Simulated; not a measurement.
Band structure of ZnAu

```xyz
2
Lattice="3.1470 0.0000 0.0000 0.0000 3.1470 0.0000 0.0000 0.0000 3.1470" Properties=species:S:1:pos:R:3 pbc="T T T"
Zn    1.5735    1.5735    1.5735
Au    0.0000    0.0000    0.0000
```

Atoms are numbered in the order listed.

Conventional cell: a = 3.147 Å, b = 3.147 Å, c = 3.147 Å, α = 90.00°, β = 90.00°, γ = 90.00°. Zn (atom 1) has 8 Au at 2.73 Å as nearest neighbours. Au (atom 2) has 8 Zn at 2.73 Å as nearest neighbours.

The cell is COD entry 1510322, as deposited and not checked against the literature; nothing was relaxed.

Spin–orbit coupling is left out, though it moves levels of the heavy atoms by tenths of an eV or more.

Computed with an electronic-structure code, DFT, r2SCAN, all-electron LAPW, scalar-relativistic.

Settings: a Γ-centred 12×12×12 k mesh, Fermi–Dirac smearing of 0.05 eV, basis error target 0.5 meV/atom, no spin polarisation.

Points in fractions of the reciprocal vectors of this cell: Γ (0, 0, 0), X (0, 0.5, 0), M (0.5, 0.5, 0), R (0.5, 0.5, 0.5). The path joins them by straight lines in the order Γ–X–M–Γ–R–X–R–M; legs that retrace an earlier one aren't tabulated. Energies are in eV from the Fermi level.

(1) Metal or insulator at this level of theory?

(2) Tabulate bands 29 to 34, counted from the lowest band of the run, along the path.

## Answers

(1) No gap opens: metallic or semimetallic.

(2) 
```tsv
k (1/Å)	point	band 29	band 30	band 31	band 32	band 33	band 34
0.00	Γ	-4.07	-4.07	-4.07	5.19	5.19	5.19
0.20		-4.21	-4.21	-4.09	3.87	5.53	5.53
0.40		-4.54	-4.54	-4.13	1.61	6.49	6.49
0.60		-4.91	-4.91	-4.18	-0.50	7.90	7.90
0.80		-5.19	-5.19	-4.22	-2.05	9.63	9.63
1.00	X	-5.29	-5.29	-4.23	-2.63	10.67	11.46
1.20		-5.20	-4.74	-4.26	-2.61	8.97	9.29
1.40		-4.97	-4.31	-3.97	-2.55	6.58	6.72
1.60		-4.71	-4.38	-3.17	-2.46	4.04	4.76
1.80		-4.42	-4.09	-2.45	-2.31	1.85	3.29
2.00	M	-4.44	-3.48	-2.12	-2.12	0.76	2.69
2.28		-4.41	-4.23	-3.82	-1.05	1.66	4.32
2.56		-5.04	-4.77	-4.33	0.71	2.05	8.18
2.84		-5.00	-4.69	-4.22	2.61	2.71	7.57
3.13		-4.35	-4.31	-4.12	4.02	4.36	5.86
3.41	Γ	-4.07	-4.07	-4.07	5.19	5.19	5.19
3.75		-4.51	-4.26	-4.26	4.12	4.68	4.68
4.10		-4.89	-4.73	-4.73	3.20	3.80	3.80
4.45		-4.59	-4.59	-3.60	2.76	3.29	3.29
4.79		-3.80	-3.80	-0.35	2.24	3.40	3.40
5.14	R	-3.42	-3.42	1.71	3.69	3.79	3.79
5.42		-3.79	-3.57	0.86	1.47	2.84	4.51
5.70		-4.57	-4.07	-1.29	-0.57	4.14	5.55
5.98		-5.36	-4.41	-2.58	-2.27	6.37	6.76
6.27		-5.39	-4.29	-4.24	-2.57	8.90	9.04
6.55	X	-5.29	-5.29	-4.23	-2.63	10.67	11.46
7.96	R	-3.42	-3.42	1.71	3.69	3.79	3.79
8.16		-3.68	-3.43	1.84	2.24	2.79	2.79
8.36		-4.28	-3.44	1.23	1.23	1.39	2.14
8.56		-4.90	-3.46	-0.25	-0.25	0.99	2.44
8.76		-4.88	-3.47	-1.51	-1.51	0.81	2.63
8.96	M	-4.44	-3.48	-2.12	-2.12	0.76	2.69
```

Run time: the run behind this (2 atoms in its input) took 25 s of wall time on one thread (processor not recorded). The program was a development build.
